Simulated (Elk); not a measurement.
Si: equation of state with PBE

Crystal: Si.

```
Si
1.0
     0.00000    2.72185    2.72185
     2.72185    0.00000    2.72185
     2.72185    2.72185    0.00000
Si
2
Cartesian
  2.7219 2.7219 2.7219
  4.0828 4.0828 4.0828
```

```json
{"Program": "Elk 11.2.3 (patched build)", "Task": "equation of state", "Functional": "PBE", "Potentials or basis": "APW+lo converged", "rgkmax": "10", "k mesh": "8 × 8 × 8", "Occupations": "fermi-dirac, width 0.05 eV", "Spin": "no spin polarisation", "Local orbitals added to the species files": "[\"Si d\"]", "Muffin-tin radii": "Si 2.08 bohr", "gmaxvr": "20", "lmaxapw": "10", "lmaxo": "8", "nrmtscf": "1.5", "nxlo": "2", "lorbcnd": "yes", "nempty": "8", "epspot": "1e-06", "epsengy": "1e-05", "maxscl": "120", "tforce": "yes"}
```

```yaml
Equilibrium_volume: 20.46 Å³/atom
Bulk_modulus: 89 GPa
Pressure_derivative_of_the_bulk_modulus: 4.3
```

Energy against volume, from the lowest point:
```tsv
volume (Å³/atom)	energy (meV/atom)
18.955	35.10
19.358	18.10
19.761	6.96
20.165	1.10
20.568	0.00
20.971	3.18
21.375	10.23
```

All runs of the series together: 110 s on 4 threads of Intel(R) Xeon(R) 6975P-C (Granite Rapids) (shared host).
